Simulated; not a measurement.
Clean, relaxed (001) surface of SiNi, space group Pmmn (No. 59) (top face towards +c; atoms held fixed, by place in the list: 1, 2, 3, 4):

```
CELL_PARAMETERS angstrom
3.05528 0.00000 0.00000
0.00000 3.25831 0.00000
0.00000 0.00000 24.94175
ATOMIC_POSITIONS crystal
Si 0.00000 0.00000 0.34079
Ni 0.50000 0.50000 0.37582
Ni 0.00000 0.00000 0.43537
Si 0.50000 0.50000 0.47039
Si 0.00000 0.00000 0.53095
Ni 0.50000 0.50000 0.56482
Ni 0.00000 0.00000 0.62597
Si 0.50000 0.50000 0.65969
```

Theory: DFT PBE, scalar-relativistic, plane waves, PAW. Cutoff 420 eV; k points 9×9×1 on the computed 8-atom cell (Γ-centred); Gaussian smearing, width 0.10 eV; no spin polarisation. The cell repeats along c with a dipole correction in the vacuum.

The adsorption energy is E(slab + adsorbate) − E(slab) − E(free adsorbate, spin-polarised where open-shell). With the adsorbate the cell is lengthened along c to keep the vacuum.

**Question.** N (atom) is put on the top face (one adsorbate per 10.0 Å²) at each of these sites and relaxed. Order them from strongest to weakest binding.
A. top (Si) at (0.50, 0.50)
B. hollow (Ni-Si-Ni) at (0.50, 0.83)

**Answer.** B (-5.27 eV), A (-2.57 eV).

Each end is the local minimum or symmetric point that its start leads to. The slab is only 7.9 Å thick, so the energies aren't converged with thickness.

The adsorbed runs have no spin polarisation, so weakly bound open-shell ends lie too high.

The reference crystal is a form of SiNi, which isn't its usual structure.

Wall times, where recorded: PBE single point, 44 s on one thread (processor not recorded); PBE cell relaxation (4 atoms), 2.1 min on one thread of Arm Neoverse V2; PBE relaxation (3 runs, 8 to 9 atoms), 80 s to 4.6 min each on 2 threads of Arm Neoverse V2. This isn't a like-for-like benchmark. Some hosts were shared, and the program was a development build.
